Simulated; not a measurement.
# Structures of AlGaAs₂: which is lowest?

Plane-wave DFT with scalar-relativistic PAW potentials, cutoff 500 eV, Γ-centred meshes chosen by cell and gap, Gaussian smearing with energies taken to zero width. Every cell was relaxed (cell and atoms) in a run of its own, within the symmetry of its start. Functional: r2SCAN.

Relaxed structures (starts from databases or built by putting these elements on another compound's sites):
A. P3m1, 4 atoms in the computed cell, a = 4.000 Å, c = 6.590 Å; sites (symmetry × multiplicity) Al 3m. × 1, Ga 3m. × 1, As 3m. × 1 + 3m. × 1; start: built
B. R3m, 4 atoms in the computed cell, a = 4.012 Å, c = 19.651 Å; sites (symmetry × multiplicity) Al 3m × 3, Ga 3m × 3, As 3m × 3 + 3m × 3; start: database

**Question.** Rank them by energy. Could pressure change the order?

**Answer.**
| structure | group | E − E(lowest) (meV/atom) | V (Å³/atom) | gap on mesh (eV) |
| --- | --- | --- | --- | --- |
| B | R3m | 0.0 | 22.82 | 1.34 |
| A | P3m1 | 8.7 | 22.83 | 1.21 |

B is lowest, 9 meV/atom under A. The two lowest differ in volume by under 3 %, too little for a first-order estimate of what pressure does to that pair (other pairs aren't weighed here); with rigid cells even 3 % in favour of the higher one would need about 2 GPa. Other structures may lie lower than all of these, and vibrations aren't counted.

Run times: of two timed runs behind this (r2SCAN cell relaxation; inputs of 4 atoms), the shorter took 2.1 min of wall time and the longer 2.3 min, on one thread of Intel Xeon 6975P-C (Granite Rapids) or Intel Xeon Platinum 8375C (Ice Lake). The hosts were shared, so the times are rough. The program was a development build.
